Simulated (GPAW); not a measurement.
# TaS2 (P6_3/mmc) in GPAW: a series of runs

The runs below take TaS2 through single point, with PBE.

All numbers are computed with GPAW 26.7.0; they aren't measurements. Logs are shortened: lines on timing, memory, paths and dates and some standing lists are left out, and cuts for length are marked. The log counts tension as positive stress, the text compression.

**1. Starting point**

Symmetry: P6_3/mmc, No. 194, hexagonal system. The conventional cell has a = 3.339 Å, b = 3.339 Å, c = 12.551 Å, α = 90.00°, β = 90.00°, γ = 120.00°. Around Ta (site symmetry -6m2) lie 6 S at 2.47 Å. S (site symmetry 3m) has 3 Ta at 2.47 Å as nearest neighbours.

The cell is a database's computed one.

**2. Single point, PBE**

run.py reads:

```python
from ase.dft.bandgap import bandgap
from ase.io import write
from ase.spacegroup import crystal
from ase.units import GPa
from gpaw import GPAW, PW

# Ta 2b
# S 4f
atoms = crystal(['Ta', 'S'],
                basis=[[0.0, 0.0, 0.75],
                       [0.3333333333, 0.6666666667, 0.37346722]],
                spacegroup=194, setting=1,  # P6_3/mmc
                cellpar=[3.33852022, 3.33852022, 12.55107349, 90.0, 90.0, 120.0],
                primitive_cell=True)

calc = GPAW(mode=PW(500),
            xc='PBE',
            kpts={'size': (7, 7, 2), 'gamma': True},
            occupations={'name': 'fermi-dirac', 'width': 0.05},
            nbands=45,
            convergence={'density': 1e-05, 'energy': 1e-05},
            maxiter=80,
            txt='gpaw.txt')
atoms.calc = calc
energy = atoms.get_potential_energy()
forces = atoms.get_forces()
stress = atoms.get_stress()
calc.write('gs.gpw')
write('result.traj', atoms)
print(f'Energy: {energy:.6f} eV')
print('Forces (eV/A):')
print(forces.round(4))
print('Stress (GPa):', (stress / GPa).round(3))
print('Fermi level:', round(calc.get_fermi_level(), 4), 'eV')
print(f'Gap: {bandgap(calc)[0]:.4f} eV, direct: {bandgap(calc, direct=True)[0]:.4f} eV')
```

Potentials or basis: GPAW PAW data sets (gpaw-data 1.2.1), pw.

Run with:

```
$ OMP_NUM_THREADS=1 python run.py
```

gpaw.txt:

```text
__  _  _
 | _ |_)|_||  |
 |__||  | ||/\| - 26.7.0

Input parameters:
  mode=PW(ecut=500.0),
  convergence={'density': 1e-05, 'energy': 1e-05},
  kpts=MonkhorstPack(size=(7, 7, 2), gamma=True),
  maxiter=80,
  nbands=45,
  occupations=Occupations(name='fermi-dirac', width=0.05),
  xc=XC(name='PBE')

Diagonalizing LCAO Hamiltonian
Converting LCAO to pw mode

            S

       Ta
            S

         S

       Ta
         S

Atoms  # Å, Bohr magnetons
|   | symbol |         x |        y |         z |    initial magnetic moments |
|---|--------|-----------|----------|-----------|-----------------------------|
| 0 |     Ta |  0.000000 | 0.000000 |  9.413305 | ( 0.0000,  0.0000,  0.0000) |
| 1 |     Ta |  0.000000 | 0.000000 |  3.137768 | ( 0.0000,  0.0000,  0.0000) |
| 2 |      S | -0.000000 | 1.927496 |  4.687415 | ( 0.0000,  0.0000,  0.0000) |
| 3 |      S |  1.669260 | 0.963748 | 10.962951 | ( 0.0000,  0.0000,  0.0000) |
| 4 |      S |  1.669260 | 0.963748 |  7.863659 | ( 0.0000,  0.0000,  0.0000) |
| 5 |      S | -0.000000 | 1.927496 |  1.588122 | ( 0.0000,  0.0000,  0.0000) |

Unit cell  # Å
| periodic |         x |        y |         z |   lengths |     angles |
|----------|-----------|----------|-----------|-----------|------------|
|      yes |  3.338520 | 0.000000 |  0.000000 |  3.338520 |  90.000000 |
|      yes | -1.669260 | 2.891243 |  0.000000 |  3.338520 |  90.000000 |
|      yes |  0.000000 | 0.000000 | 12.551073 | 12.551073 | 120.000000 |

Number of symmetries: 12
Symmetry operations  # r_c * U_cc + t_c -> r_c
|    | kind |            matrix            |
|----|------|------------------------------|
|  0 |  σ   |  1, 1, 0,  0,-1, 0,  0, 0, 1 |
|  1 |  S6  |  1, 1, 0, -1, 0, 0,  0, 0,-1 |
|  2 |  E   |  1, 0, 0,  0, 1, 0,  0, 0, 1 |
|  3 |  C2  |  1, 0, 0, -1,-1, 0,  0, 0,-1 |
|  4 |  C2  |  0, 1, 0,  1, 0, 0,  0, 0,-1 |
|  5 |  C3  |  0, 1, 0, -1,-1, 0,  0, 0, 1 |
|  6 |  S6  |  0,-1, 0,  1, 1, 0,  0, 0,-1 |
|  7 |  σ   |  0,-1, 0, -1, 0, 0,  0, 0, 1 |
|  8 |  σ   | -1, 0, 0,  1, 1, 0,  0, 0, 1 |
|  9 |  i   | -1, 0, 0,  0,-1, 0,  0, 0,-1 |
| 10 |  C3  | -1,-1, 0,  1, 0, 0,  0, 0, 1 |
| 11 |  C2  | -1,-1, 0,  0, 1, 0,  0, 0,-1 |

BZ-sampling:
  Number of BZ points: 98
  Number of IBZ points: 16

  Monkhorst-Pack size: [7, 7, 2]
  Monkhorst-Pack shift: [0.0, 0.0, 0.25]

K-points  # in reciprocal-cell coordinates
|     |                                coordinates |     weight |
|-----|--------------------------------------------|------------|
|   0 | (  0.00000000,   0.00000000,   0.00000000) | 0.01020408 |
|   1 | (  0.00000000,   0.00000000,   0.50000000) | 0.01020408 |
|   2 | (  0.14285714,   0.00000000,   0.00000000) | 0.06122449 |
|   3 | (  0.14285714,   0.00000000,   0.50000000) | 0.06122449 |
|   4 | (  0.28571429,  -0.14285714,   0.00000000) | 0.06122449 |
|   5 | (  0.28571429,  -0.14285714,   0.50000000) | 0.06122449 |
|   6 | (  0.28571429,   0.00000000,   0.00000000) | 0.06122449 |
|   7 | (  0.28571429,   0.00000000,   0.50000000) | 0.06122449 |
|   8 | (  0.42857143,  -0.14285714,   0.00000000) | 0.12244898 |
|   9 | (  0.42857143,  -0.14285714,   0.50000000) | 0.12244898 |
| ... |                                            |            |
|  15 | (  0.42857143,   0.42857143,   0.50000000) | 0.06122449 |

Plane wave coefficients: 3100
Cutoff: 500.0 eV

Spin-components: 1 (collinear spins)
Bands:           45
Projectors:      32
Spin-degeneracy: 2
Datatype:        complex128

Density:
  Valence electrons: 50.0
  Components: 1
  Grid points: [18 18 70]
  Charge: 0.0  # |e|

Potential:
  Grid points: [18 18 70]

species:
  Ta:
    name:    Tantalum
    Z:       73.0
    valence: 13
    core:    60
    charge:  0.0  # [|e|]
    compensation charges:
      type: gauss
      rc: 0.42  # [Å]
      lmax: 2
    cutoffs:
      filter: 2.36  # [Å]
      core: 3.45  # [Å]
    projectors
    | kind |    occ | energy [eV] | rcut [Å] |
    |------|--------|-------------|----------|
    |   5s |  2.000 |     -72.790 |    1.365 |
    |   6s |  2.000 |      -5.429 |    1.365 |
    |   5p |  6.000 |     -39.427 |    1.349 |
    |   6p |  0.000 |      -1.396 |    1.349 |
    |   5d |  3.000 |      -3.603 |    1.307 |
    |    d |        |      23.609 |    1.307 |

    Using partial waves for Ta as LCAO basis

  S:
    name:    Sulfur
    Z:       16.0
    valence: 6
    core:    10
    charge:  0.0  # [|e|]
    compensation charges:
      type: gauss
      rc: 0.24  # [Å]
      lmax: 2
    cutoffs:
      filter: 1.77  # [Å]
      core: 1.66  # [Å]
    projectors
    | kind |    occ | energy [eV] | rcut [Å] |
    |------|--------|-------------|----------|
    |   3s |  2.000 |     -17.254 |    0.974 |
    |   3p |  4.000 |      -7.008 |    0.979 |
    |    s |        |       9.957 |    0.974 |
    |    p |        |      20.203 |    0.979 |
    |    d |        |       0.000 |    0.900 |

    Using partial waves for S as LCAO basis

Reference energy: -891775.362392  # eV

eigensolver:
  PPCG
  Converge bands: occupied
  niter=2

density mixing:
  MSR1-Mixer
  Pratt-step length: 0.05
  Maximum mixing coefficient: 0.75
  Old densities: 10
  SVD Regularization: 0.005
  Good broyden scale: 1.0
  Trust region scale: 1.0
  Backstep threshold: 4.0
  History deletion threshold: 6.0
  Fourier metric: weight=20.0, sigma=0.015

occupation numbers:
  Fermi-Dirac:
    width: 0.0500  # eV

poisson solver:
  ecut: 4000.0  # eV

xc functional:
  name: PBE with 2 nearest neighbor stencil

convergence criteria:
- Maximum integral of absolute [dens]ity change: 1e-05 electrons / valence electron
- Maximum [total energy] change in last 3 cyles: 1e-05 eV / valence electron
- Maximum integral of absolute [eigenst]ate change: 4e-08 eV^2 / valence electron
maximum number of iterations: 80

SCF iterations
|iter     | |      energy | eigst |  dens |
|---------|-|-------------|-------|-------|
|iter:   1| |  -43.258657 | +0.34 |       |
|iter:   2| |  -43.265651 | -1.30 | -1.11 |
|iter:   3| |  -42.693882 | -1.24 | -1.17 |
|iter:   4| |  -42.517014 | -1.96 | -1.40 |
|iter:   5| |  -42.441818 | -2.17 | -1.70 |
|iter:   6| |  -42.517718 | -2.81 | -2.10 |
|iter:   7| |  -42.439317 | -3.09 | -1.93 |
|iter:   8| |  -42.439440 | -4.62 | -2.86 |
|iter:   9| |  -42.439445c| -5.86 | -3.42 |
|iter:  10| |  -42.439444c| -7.05 | -4.22 |
|iter:  11| |  -42.439444c| -7.82c| -4.78 |
|iter:  12| |  -42.439444c| -8.37c| -5.24c|

Converged in 12 steps
Energy contributions relative to reference atoms: (reference = -891775.362392)

Energy contributions:
  Kinetic:          38.454859
  Coulomb:         -42.686512
  Zero:             -0.160847
  External:          0.000000
  Xc:              -38.030102
  Entropy:          -0.033685
  Spinorbit:         0.000000
  ----------------------------
  Free energy:     -42.456286
  Extrapolated:    -42.439444

dipole moment: (-11.989836, -20.767004, -0.000012)  # |e|*Ang

Fermi level: 6.507
Eigenvalues  # (at kpt = [0.000, 0.000, 0.000])
| band index |      eig [eV] | occ [0-2] |
|------------|---------------|-----------|
|          0 |       -61.359 |     2.000 |
|        ... |               |           |
|         16 |         4.003 |     2.000 |
|         17 |         4.003 |     2.000 |
|         18 |         4.166 |     2.000 |
|         19 |         5.124 |     2.000 |
|         20 |         5.124 |     2.000 |
|         21 |         5.146 |     2.000 |
[... 8 lines left out ...]
|         30 |         9.820 |     0.000 |
|         31 |         9.820 |     0.000 |
|        ... |               |           |
|         44 |        18.473 |     0.000 |

No gap
No difference between direct/indirect transitions

Forces  # eV/Ang
|        x |        y |        z |
|----------|----------|----------|
| -0.00000 |  0.00000 | -0.00001 |  # Ta   0
|  0.00000 |  0.00000 |  0.00001 |  # Ta   1
|  0.00000 |  0.00000 |  0.24522 |  # S    2
|  0.00000 |  0.00000 |  0.24522 |  # S    3
|  0.00000 | -0.00000 | -0.24522 |  # S    4
|  0.00000 |  0.00000 | -0.24522 |  # S    5

Stress tensor  # eV/Ang^3
|         x |         y |         z |
|-----------|-----------|-----------|
| -0.005953 |  0.000000 |  0.000000 |
|  0.000000 | -0.005953 | -0.000000 |
|  0.000000 | -0.000000 | -0.019118 |

# Writing to gs.gpw (mode='')
```

It took 57 s on 1 thread of Arm Neoverse V1, shared host; peak memory 0.21 GiB.

Results:

```yaml
Free_energy: -42.4563 eV
Pressure: 1.7 GPa
Largest_force: 0.245 eV/Å
Band_gap_on_the_k_mesh: none (metal or under the smearing width)
```

Forces on the atoms (eV/Å):
```
Ta   0.000  0.000  0.000
Ta   0.000  0.000  0.000
S    0.000  0.000  0.245
S    0.000  0.000  0.245
S    0.000  0.000 -0.245
S    0.000  0.000 -0.245
```

Levels at points of the mesh, in eV from the Fermi level:
```csv
k point,band 20,band 21,band 22,band 23,band 24,band 25,band 26,band 27,band 28,band 29
"(0.00, 0.00, 0.00)",-1.38,-1.38,-1.36,-1.36,-0.46,0.72,1.60,3.15,3.15,3.28
"(0.00, 0.00, 0.50)",-1.50,-1.37,-1.37,-1.37,-1.37,1.32,1.32,3.19,3.19,3.19
```

Caveat: the cutoff is short for stress and forces, so pressures can be off by a GPa or more; this functional lacks dispersion, which binds the layers, so the pressure and a relaxed spacing across them are unreliable. The run has no spin-orbit coupling, so splittings on Ta are missing.

**3. Single point, PBE**

Changes to run.py since step 2:

```diff
@@ -1,4 +1,3 @@
 from ase.dft.bandgap import bandgap
-from ase.io import write
-from ase.spacegroup import crystal
+from ase.io import read, write
 from ase.units import GPa
@@ -6,10 +5,3 @@
 
-# Ta 2b
-# S 4f
-atoms = crystal(['Ta', 'S'],
-                basis=[[0.0, 0.0, 0.75],
-                       [0.3333333333, 0.6666666667, 0.37346722]],
-                spacegroup=194, setting=1,  # P6_3/mmc
-                cellpar=[3.33852022, 3.33852022, 12.55107349, 90.0, 90.0, 120.0],
-                primitive_cell=True)
+atoms = read('TaS2.xyz')
```

TaS2.xyz reads:

```xyz
6
Lattice="3.3385202152 0.0000000000 0.0000000000 -1.6692601076 2.8912433174 0.0000000000 0.0000000000 0.0000000000 12.5510734900" Properties=species:S:1:pos:R:3 pbc="T T T"
Ta     0.0000000000      0.0000000000      9.4133051175
Ta     0.0000000000      0.0000000000      3.1377683725
S     -0.0000000002      1.9274955450      4.6874145243
S      1.6692601078      0.9637477724     10.9629512693
S      1.6692601078      0.9637477724      7.8636589657
S     -0.0000000002      1.9274955450      1.5881222207
```

Potentials or basis: GPAW PAW data sets (gpaw-data 1.2.1), pw.

Run with:

```
$ OMP_NUM_THREADS=1 python run.py
```

Run time: 57 s. Hardware: 1 thread of Arm Neoverse V1, shared host; peak memory 0.21 GiB.

Results (log left out):

| Property | Result |
| --- | --- |
| Free energy | -42.4563 eV |
| Pressure | 1.7 GPa |
| Largest force | 0.245 eV/Å |
| Band gap on the k mesh | none (metal or under the smearing width) |

Forces in eV/Å, atoms in the order of the input:
```
Ta   0.000  0.000  0.000
Ta   0.000  0.000  0.000
S    0.000  0.000  0.245
S    0.000  0.000  0.245
S    0.000  0.000 -0.245
S    0.000  0.000 -0.245
```

Stress tensor (GPa, compression positive):
```
0.95 0.00 0.00
0.00 0.95 0.00
0.00 0.00 3.06
```

Levels at points of the mesh, in eV from the Fermi level:
| k point | band 21 | band 22 | band 23 | band 24 | band 25 | band 26 | band 27 | band 28 |
| --- | --- | --- | --- | --- | --- | --- | --- | --- |
| (0.00, 0.00, 0.00) | -1.38 | -1.36 | -1.36 | -0.46 | 0.72 | 1.60 | 3.15 | 3.15 |
| (0.00, 0.00, 0.50) | -1.37 | -1.37 | -1.37 | -1.37 | 1.32 | 1.32 | 3.19 | 3.19 |

Caveat: the cutoff is short for stress and forces, so pressures can be off by a GPa or more; this functional lacks dispersion, which binds the layers, so the pressure and a relaxed spacing across them are unreliable.
